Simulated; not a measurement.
# HBr: energies, forces and stress near the listed structure

A set of self-consistent runs on HBr under further strains and shifts, swapped elements, other functionals, to map its energy surface near the listed cell.

Computed with an electronic-structure code (DFT PBE, scalar-relativistic, plane waves, PAW, unless a step's input says otherwise).

1 further run of the same task is left out (set aside as unsound or not needed).

## 1. The structure to begin with

The structure is orthorhombic, space group Cmc2_1 (No. 36). The conventional cell has a = 6.120 Å, b = 5.440 Å, c = 5.614 Å, α = 90.00°, β = 90.00°, γ = 90.00°. Around H (site symmetry m) lie 1 Br at 1.38 Å. Br (site symmetry m) is surrounded by 1 H at 1.38 Å.

As a file:

```xyz
4
Lattice="3.0600 -2.7200 0.0000 3.0600 2.7200 0.0000 0.0000 0.0000 5.6140" Properties=species:S:1:pos:R:3 pbc="T T T"
H     3.0600   -2.3120    4.6091
H     3.0600    2.3120    1.8021
Br    3.0600   -1.3600    0.0000
Br    3.0600    1.3600    2.8070
```

The structure comes from the Crystallography Open Database.

## 2. Functional and cell changed: r2SCAN

What differs from the listed cell: strain xx, yy, zz, yz, xz, xy = +3.2, +3.2, +3.2, +0.0, +0.0, +0.0 %.

Input file input.yaml:

```yaml
crystal:
  lattice:
    - [3.1572162, -2.8064144, 0.0]
    - [3.1572162, 2.8064144, 0.0]
    - [0.0, 0.0, 5.79235678]
  atoms:
    - { symbol: H, position: [0.925, 0.075, 0.821] }
    - { symbol: H, position: [0.075, 0.925, 0.321] }
    - { symbol: Br, position: [0.75, 0.25, 0.0] }
    - { symbol: Br, position: [0.25, 0.75, 0.5] }
basis:
  ecutwfc: 500
kpoints:
  mp_grid: { grid: [6, 6, 4] }
hamiltonian:
  xc: r2scan
scf:
  occupations: { method: gaussian, width: 0.02 }
output:
  forces: true
  stress: true
  eigenvalues: true
  populations: true
```

Run with:

```bash
$ dft run input.yaml --threads 1 --pin off --max-ram 1331MiB --backend cpu --events-out ev --progress --plain --runs-dir out
```

The log of the run, shortened:

```text
Warning: RAYON_NUM_THREADS=1 ignored (pool sized by the plan → 1); use --threads N
[...]
Pseudopotentials: kind: paw
Pseudopotential: H, paw, valence charge 1, recommended cutoff 500 eV (meta_gga), H.paw
Pseudopotential: Br, paw, valence charge 7, recommended cutoff 500 eV (meta_gga), Br.paw
Functional definition: r2SCAN
[...]
Crystal: 4 atoms, lattice volume = 102.646 Å³
Basis set: ecut = 500 eV, 2629 PW (Γ), exchange–correlation on 128×128×180 points (64 copies of the dense FFT grid, shifted against one another)
Bands: 12, of which v1, the nominal top of the filled ones, is band 8 counted from 1 (7 counted from 0)
Symmetry: 4 space group operations
Space group: Cmc21 (ITA 36), of the structure as read, at distance tolerance 4.7e-5 Å
k-points: 39 of 144 (time reversal used)
[...]
SCF iter   1: F=—  HF=-5618.707655 eV  |F-HF|=—  |Δ(HF+E_count)|=         —  Δρ=2.13e-3  dr2=4.17e-3  dr2_τ=2.69e-2  ethr=1.77e-3  ⟨swp⟩=7.8  Hψ=3704  notcnv=0
[...]
SCF iter   6: F=-5618.681938 eV  HF=-5618.681938 eV  |F-HF|=5.48e-10  |Δ(HF+E_count)|=   4.76e-8  Δρ=8.84e-7  dr2=5.50e-10  dr2_τ=6.68e-11  ethr=1.21e-10  ⟨swp⟩=3.0  Hψ=1968  notcnv=0
[...]
SCF converged after 6 iterations
Free energy (F): -5618.681938 eV
[...]
E sigma→0 (E₀):  -5618.681938 eV
Fermi energy:    0.946398 eV
[...]
--- Forces (eV/Å), atoms counted from 1 ---
  atom   1  H      0.00000000    -0.14244701    -0.13631606
  atom   2  H      0.00000000     0.14244701    -0.13631606
  atom   3  Br     0.00000000     0.11406104     0.13631487
  atom   4  Br     0.00000000    -0.11406104     0.13631487
[...]
--- Stress (GPa, compression-positive) ---
       -0.083328       0.000000      -0.000000
        0.000000       0.049856       0.000000
       -0.000000       0.000000       0.004118
  P = ⅓ Tr σ = -0.0098 GPa (-0.098 kbar)
--- Band table (eV; the first three rows and the last of 39) ---
  k-point 0: bands = ["-16.1234", "-15.6795", "-6.3363", "-5.6781", "-2.2361", "-2.0860", "-2.0525", "-1.6567", "3.5495", "5.0196", "5.9486", "7.2952"]
[...]
--- Löwdin populations: 4 sites ---
  site symbol       q [e]
     0      H      0.8324
     1      H      0.8324
     2     Br      7.0995
     3     Br      7.0995
  spilling = 0.008513 (of n_electrons = 16.000000)
```

It took 19 s on 1 thread of an Arm CPU, shared host; peak memory 0.52 GiB.

Site by site:

```tsv
atom	Löwdin electrons
H1	0.83
H2	0.83
Br3	7.10
Br4	7.10
```

## 3. Substitution of an element, cell strained: Br → F, first probe

The change: F takes all sites of Br, and lengths are scaled by 0.750 as a first guess of the size; strain xx, yy, zz, yz, xz, xy = -2.4, -2.4, -2.4, +0.0, +0.0, +0.0 %.

Input file input.yaml:

```yaml
crystal:
  lattice:
    - [2.2397339682, -1.9908746384, 0.0]
    - [2.2397339682, 1.9908746384, 0.0]
    - [0.0, 0.0, 4.1091066985]
  atoms:
    - { symbol: H, position: [0.925, 0.075, 0.821] }
    - { symbol: H, position: [0.075, 0.925, 0.321] }
    - { symbol: F, position: [0.75, 0.25, 0.0] }
    - { symbol: F, position: [0.25, 0.75, 0.5] }
basis:
  ecutwfc: 420
kpoints:
  mp_grid: { grid: [6, 6, 4] }
hamiltonian:
  xc: pbe
scf:
  occupations: { method: gaussian, width: 0.1 }
output:
  forces: true
  stress: true
  eigenvalues: true
```

Run with:

```bash
$ dft run input.yaml --threads 1 --pin off --max-ram 1331MiB --backend cpu --events-out ev --progress --plain --runs-dir out
```

The log of the run, shortened:

```text
Warning: RAYON_NUM_THREADS=1 ignored (pool sized by the plan → 1); use --threads N
[...]
[... 1 set-up line as earlier in the session ...]
Pseudopotential: H, paw, valence charge 1, recommended cutoff 420 eV (normal), H.paw
Pseudopotential: F, paw, valence charge 7, recommended cutoff 420 eV (normal), F.paw
Functional definition: PBE
[...]
Crystal: 4 atoms, lattice volume = 36.645 Å³
Basis set: ecut = 420 eV, 725 PW (Γ), exchange–correlation on 48×48×60 points (8 copies of the dense FFT grid, shifted against one another)
Bands: 12, of which v1, the nominal top of the filled ones, is band 8 counted from 1 (7 counted from 0)
[... 1 set-up line as earlier in the session ...]
Space group: Cmc21 (ITA 36), of the structure as read, at distance tolerance 3.3e-5 Å
k-points: 39 of 144 (time reversal used)
[...]
SCF iter   1: F=—  HF=-1648.822788 eV  |F-HF|=—  |Δ(HF+E_count)|=         —  Δρ=4.59e-3  dr2=2.87e-3  ethr=1.77e-3  ⟨swp⟩=3.7  Hψ=2328  notcnv=0
[...]
SCF iter   6: F=-1648.822480 eV  HF=-1648.822480 eV  |F-HF|=3.34e-9  |Δ(HF+E_count)|=   9.75e-8  Δρ=3.69e-6  dr2=1.69e-9  ethr=6.25e-10  ⟨swp⟩=5.0  Hψ=2104  notcnv=0
[...]
SCF converged after 6 iterations
Free energy (F): -1648.822480 eV
[...]
E sigma→0 (E₀):  -1648.822480 eV
Fermi energy:    -0.045462 eV
[...]
--- Forces (eV/Å), atoms counted from 1 ---
  atom   1  H     -0.00000000     1.40151426     1.38595533
  atom   2  H      0.00000000    -1.40151426     1.38595533
  atom   3  F      0.00000000    -2.11726496    -1.38592120
  atom   4  F     -0.00000000     2.11726496    -1.38592120
[...]
--- Stress (GPa, compression-positive) ---
        1.548672       0.000000       0.000000
        0.000000     -12.081544       0.000000
        0.000000       0.000000     -10.068380
  P = ⅓ Tr σ = -6.8671 GPa (-68.671 kbar)
--- Band table (eV; the first three rows and the last of 39) ---
  k-point 0: bands = ["-24.4942", "-23.7664", "-8.0273", "-6.9719", "-3.9511", "-3.8103", "-3.7508", "-3.3198", "3.2289", "9.7681", "10.6343", "14.7821"]
[...]
```

Run time: 1.7 s. Hardware: 1 thread of an Arm CPU, shared host; peak memory 0.27 GiB.

## 4. Substitution of an element, cell strained: Br → F

input.yaml, as its differences from that of step 3:

```diff
@@ -13,3 +13,3 @@
 kpoints:
-  mp_grid: { grid: [6, 6, 4] }
+  mp_grid: { grid: [8, 8, 6] }
 hamiltonian:
@@ -17,3 +17,3 @@
 scf:
-  occupations: { method: gaussian, width: 0.1 }
+  occupations: { method: gaussian, width: 0.02 }
 output:
```

Run with:

```bash
$ dft run input.yaml --threads 1 --pin off --max-ram 1331MiB --backend cpu --events-out ev --progress --plain --runs-dir out
```

The log of the run, shortened:

```text
Warning: RAYON_NUM_THREADS=1 ignored (pool sized by the plan → 1); use --threads N
[...]
[... 4 set-up lines as earlier in the session ...]
[...]
Crystal: 4 atoms, lattice volume = 36.645 Å³
Basis set: ecut = 420 eV, 725 PW (Γ), exchange–correlation on 48×48×60 points (8 copies of the dense FFT grid, shifted against one another)
Bands: 12, of which v1, the nominal top of the filled ones, is band 8 counted from 1 (7 counted from 0)
[... 2 set-up lines as earlier in the session ...]
k-points: 84 of 384 (time reversal used)
[...]
SCF iter   1: F=—  HF=-1648.822870 eV  |F-HF|=—  |Δ(HF+E_count)|=         —  Δρ=4.60e-3  dr2=2.88e-3  ethr=1.77e-3  ⟨swp⟩=4.7  Hψ=5213  notcnv=0
[...]
SCF iter   6: F=-1648.822564 eV  HF=-1648.822564 eV  |F-HF|=3.38e-9  |Δ(HF+E_count)|=   9.25e-8  Δρ=3.75e-6  dr2=1.73e-9  ethr=6.25e-10  ⟨swp⟩=5.0  Hψ=4533  notcnv=0
[...]
SCF converged after 6 iterations
Free energy (F): -1648.822564 eV
[...]
E sigma→0 (E₀):  -1648.822564 eV
Fermi energy:    -0.045471 eV
[...]
--- Forces (eV/Å), atoms counted from 1 ---
  atom   1  H     -0.00000000     1.40150727     1.38602263
  atom   2  H      0.00000000    -1.40150727     1.38602263
  atom   3  F      0.00000000    -2.11728507    -1.38598814
  atom   4  F     -0.00000000     2.11728507    -1.38598814
[...]
--- Stress (GPa, compression-positive) ---
        1.554808       0.000000       0.000000
        0.000000     -12.077001       0.000000
        0.000000       0.000000     -10.065856
  P = ⅓ Tr σ = -6.8627 GPa (-68.627 kbar)
--- Band table (eV; the first three rows and the last of 84) ---
  k-point 0: bands = ["-24.4942", "-23.7664", "-8.0273", "-6.9719", "-3.9510", "-3.8103", "-3.7509", "-3.3199", "3.2289", "9.7681", "10.6343", "14.7821"]
[...]
```

Run time: 3.5 s. Hardware: 1 thread of an Arm CPU, shared host; peak memory 0.31 GiB.

## 5. A change within a subgroup

What differs from the listed cell: strain xx, yy, zz, yz, xz, xy = -1.7, +3.7, +4.9, +0.0, +0.0, +0.3 %; atoms moved by 0.03 Å root mean square, at most 0.03 Å.

Input file input.yaml:

```yaml
crystal:
  lattice:
    - [3.0000478, -2.8116538, 0.0]
    - [3.0141374, 2.8275046, 0.0]
    - [0.0, 0.0, 5.8879632]
  atoms:
    - { symbol: H, position: [0.9203174059, 0.0805020944, 0.8187008715] }
    - { symbol: H, position: [0.0796825941, 0.9194979056, 0.3187008715] }
    - { symbol: Br, position: [0.7545829602, 0.2540051876, 0.0022991285] }
    - { symbol: Br, position: [0.2454170398, 0.7459948124, 0.5022991285] }
basis:
  ecutwfc: 420
kpoints:
  mp_grid: { grid: [6, 6, 4] }
hamiltonian:
  xc: pbe
scf:
  occupations: { method: gaussian, width: 0.02 }
output:
  forces: true
  stress: true
  eigenvalues: true
```

Run with:

```bash
$ dft run input.yaml --threads 1 --pin off --max-ram 1331MiB --backend cpu --events-out ev --progress --plain --runs-dir out
```

The log of the run, shortened:

```text
Warning: RAYON_NUM_THREADS=1 ignored (pool sized by the plan → 1); use --threads N
[...]
[... 2 set-up lines as earlier in the session ...]
Pseudopotential: Br, paw, valence charge 7, recommended cutoff 420 eV (normal), Br.paw
[... 1 set-up line as earlier in the session ...]
[...]
Crystal: 4 atoms, lattice volume = 99.844 Å³
Basis set: ecut = 420 eV, 1915 PW (Γ), exchange–correlation on 60×60×80 points (8 copies of the dense FFT grid, shifted against one another)
Bands: 12, of which v1, the nominal top of the filled ones, is band 8 counted from 1 (7 counted from 0)
Symmetry: 2 space group operations
Space group: P21 (ITA 4), of the structure as read, at distance tolerance 4.6e-5 Å
k-points: 60 of 144 (time reversal used)
[...]
SCF iter   1: F=—  HF=-5599.054205 eV  |F-HF|=—  |Δ(HF+E_count)|=         —  Δρ=1.12e-3  dr2=9.05e-4  ethr=1.77e-3  ⟨swp⟩=7.5  Hψ=5366  notcnv=0
[...]
SCF iter   6: F=-5599.055404 eV  HF=-5599.055404 eV  |F-HF|=6.24e-10  |Δ(HF+E_count)|=   2.24e-8  Δρ=9.33e-7  dr2=5.91e-10  ethr=7.67e-11  ⟨swp⟩=3.0  Hψ=3003  notcnv=0
[...]
SCF converged after 6 iterations
Free energy (F): -5599.055404 eV
[...]
E sigma→0 (E₀):  -5599.055404 eV
Fermi energy:    1.233745 eV
[...]
--- Forces (eV/Å), atoms counted from 1 ---
  atom   1  H     -0.00156281    -0.10951746    -0.08707693
  atom   2  H      0.00156281     0.10951746    -0.08707693
  atom   3  Br    -0.00981996     0.01078923     0.08707444
  atom   4  Br     0.00981996    -0.01078923     0.08707444
[...]
--- Stress (GPa, compression-positive) ---
        0.827132      -0.025826      -0.000000
       -0.025826       0.395709       0.000000
       -0.000000       0.000000       0.217407
  P = ⅓ Tr σ = 0.4801 GPa (4.801 kbar)
--- Band table (eV; the first three rows and the last of 60) ---
  k-point 0: bands = ["-15.0288", "-14.6121", "-5.6733", "-4.8762", "-1.5785", "-1.4780", "-1.4193", "-0.9804", "3.4479", "5.0244", "6.0885", "7.2841"]
[...]
```

It took 9.1 s on 1 thread of an Arm CPU, shared host; peak memory 0.36 GiB.

## 6. All points side by side

| step | case | energy (meV/atom) | pressure (GPa) | largest force (eV/Å) | gap on the mesh (eV) |
| --- | --- | --- | --- | --- | --- |
| 2 | functional and cell changed: r2SCAN | n/a | 0.0 | 0.20 | 5.21 |
| 4 | substitution of an element, cell strained: Br → F | n/a | -6.9 | 2.53 | 6.55 |
| 5 | a change within a subgroup | +0.0 | 0.5 | 0.14 | 4.43 |

Energies are counted from step 5, with the smearing taken to zero. Other atoms or functionals have another zero of energy (n/a). 

These are semilocal Kohn-Sham gaps, which aren't the measured quantity. Such gaps usually fall short of the measured ones.
